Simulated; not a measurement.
MgTe, 2 atoms in the cell. Symmetry: Fm-3m, No. 225, cubic system. Conventional cell: a = 5.945 Å, b = 5.945 Å, c = 5.945 Å, α = 90.00°, β = 90.00°, γ = 90.00°. Around Te (site symmetry m-3m) lie 6 Mg at 2.97 Å. Around Mg (site symmetry m-3m) lie 6 Te at 2.97 Å. The cell comes from a database or a generator and needn't be the stable form of this composition.

| Property | Result |
| --- | --- |
| Program | unnamed code |
| Task | phonons |
| Functional | PBE |
| Potentials or basis | all-electron LAPW, scalar-relativistic |
| Cutoff | 183 eV (chosen from the basis error) |
| Basis error allowed | 0.001 eV/atom |
| k mesh | 8 × 8 × 8 |
| Occupations | fermi-dirac, width 0.05 eV |
| Spin | no spin polarisation |

Potentials or basis: all-electron LAPW, scalar-relativistic.

Launch:

```console
$ dft run input.yaml --threads 1 --pin off --max-ram 3072MiB --backend cpu --events-out ev --progress --plain --runs-dir out
```

Hardware: 1 thread of Intel(R) Xeon(R) 6975P-C (Granite Rapids), on a shared host.

Q: Estimate the wall time of this run.

A: It took 20 s on 1 thread of Intel(R) Xeon(R) 6975P-C (Granite Rapids), on a shared host, peak memory 0.35 GiB. Counts: scf iterations 18, plane waves 307, k points 29, bands 21.
